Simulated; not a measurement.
Runs of the program on CdI2. The structure is trigonal, space group P-3m1 (No. 164). Conventional cell: a = 4.244 Å, b = 4.244 Å, c = 6.859 Å, α = 90.00°, β = 90.00°, γ = 120.00°. I (site symmetry 3m) has 3 Cd at 2.99 Å as nearest neighbours. Around Cd (site symmetry -3m) lie 6 I at 2.99 Å.

| potentials or basis | cutoff (eV) | basis error allowed | gap on the mesh (eV) | pressure (GPa) | largest force (eV/Å) |
| --- | --- | --- | --- | --- | --- |
| all-electron PAW datasets made for the crystal | 240 | - | 2.34 | -0.4 | 0.09 |
| all-electron LAPW, non-relativistic | 196 | 0.002 eV/atom | (a) | 0.8 | 0.06 |
| all-electron LAPW, scalar-relativistic | 196 | 0.002 eV/atom | 2.34 | -0.4 | 0.09 |
| all-electron LAPW, inner shells corrected to Dirac's equation | 196 | 0.002 eV/atom | 2.34 | -0.4 | 0.09 |

Alike in all rows: task band structure; level PBEsol; no spin polarisation; cell as given; k mesh 7 × 7 × 4; smearing fermi-dirac 0.05 eV.

Fill in the values left out.

(a) 2.82.

Caveats: spin-orbit coupling is left out, which moves the levels of the heavy elements; this functional lacks dispersion, which binds the layers, so the pressure and a relaxed spacing across them are unreliable; relativity is left out, which matters for the heavier elements (some runs).

A k mesh can miss the band edges, and the runs leave out spin-orbit coupling on Cd, I.

The runs don't all hold the same shells in valence.

Run times: 4 timed runs behind this (PBEsol band structure; inputs of 3 atoms) took 29 to 33 s of wall time each, on 2 threads of Intel Xeon at 2.5 GHz (Skylake/Cascade Lake). Launch command: `dft run input.yaml --threads 2 --pin off --max-ram 8192MiB --backend cpu --events-out ev --progress --plain --runs-dir out`. The hosts were shared, and the program was a development build.
